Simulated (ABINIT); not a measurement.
The system is Fe.

```
Fe
1.0
     0.00000    1.94174    1.96511
     1.49844    0.00000    1.96511
     1.49844    1.94174    0.00000
Fe
1
Direct
  0.00000 0.00000 0.00000
```

| Quantity | Value |
| --- | --- |
| Program | ABINIT 10.8.3 (patched build) |
| Task | single point |
| Functional | PBE |
| Potentials or basis | JTH PAW PBE v2.0 |
| Cutoff | 707 eV |
| k mesh | 13 × 13 × 13 |
| Occupations | fermi-dirac, width 0.05 eV |
| Spin | collinear spin, ferromagnetic start |
| Starting moments | [3.0] μB |

On this cell: pressure -1.8 GPa; net moment 2.17 μB per cell; site moments Fe +2.23 μB; band gap on the k mesh none (metal or under the smearing width).

The same run follows on a disturbed copy (cell strained at random at fixed volume):

```
Fe
1.0
     0.02266    1.95064    1.98371
     1.54059    0.03774    1.96369
     1.53438    1.92558    0.04203
Fe
1
Direct
  0.00146 0.98934 0.00323
```

**Question.** What does the disturbed cell give?

**Answer.** The energy (extrapolated to zero smearing) moves by +15.0 meV/atom; pressure -0.8 GPa; net moment 2.21 μB per cell; site moments Fe +2.26 μB; band gap on the k mesh none (metal or under the smearing width).

Stress tensor (GPa, compression positive):
```
-7.37 -1.00 -1.13
-1.00  3.54 -2.71
-1.13 -2.71  1.50
```

Of two timed runs behind this (PBE single point), the shorter needed 95 s of wall time and the longer 8.2 min, on one thread of Arm Neoverse V2 or Intel Xeon 6975P-C (Granite Rapids). Launch command: `abinit run.abi > log 2>&1`. The hosts were shared with other jobs.
